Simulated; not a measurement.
## CsCdF₃: energy along a strain

CsCdF₃, Pm-3m, a = 4.487 Å (as given, not relaxed at this level: -1.0 GPa). The structure is a Materials Project entry; whether it is the stable form wasn't checked. The program: PBEsol, PAW, 420 eV, Γ-centred 6×6×6 mesh on 5 atoms, Gaussian smearing 0.05 eV; no spin polarisation. Cell vectors (Å): 4.487 0.000 0.000; 0.000 4.487 0.000; 0.000 0.000 4.487. The cell is strained by x per cent times the pattern (1 -1 0 0 0 0) in the order xx yy zz yz xz xy (engineering shears), with fractional coordinates held. y is the free energy over the start, V0 = 18.065 Å³/atom. Symmetry makes y even in x. Points with a strain past 8.5 % were computed too (2) and aren't used here.

| x (%) | y (meV/atom) |
| --- | --- |
| -5.00 | 18.75 |
| 0.00 | 0.00 |
| 1.25 | 1.10 |
| 2.50 | 4.56 |
| 3.75 | 10.37 |
| 6.25 | ? |
| 7.50 | 44.12 |

Task: Fit y = c2 x² + c4 x⁴ to the other rows, get the stiffness along the pattern, and predict the missing energy.

Result: Least squares on the rows shown. y = 0.72214 x² + 0.0011062 x⁴. The clamped-ion stiffness p·C·p = 2 × 7.221 eV × 160.2 / 18.065 Å³ = 128 GPa (second derivative at the start, which stands under stress). At x = 6.25 the fit asked for gives 29.90 meV/atom. The run gave 29.92 meV/atom, so the fit is 0.02 meV/atom too low, within twice the rms miss on the fitted rows (0.01 meV/atom).

Symmetry holds off the tilts and polar distortions that many cubic perovskites undergo.

Cost: 9 of the runs behind this (PBEsol single point; inputs of 5 atoms) needed 6.3 to 20 s of wall time each (median 18 s), on one thread (processor not recorded). The program was a development build.
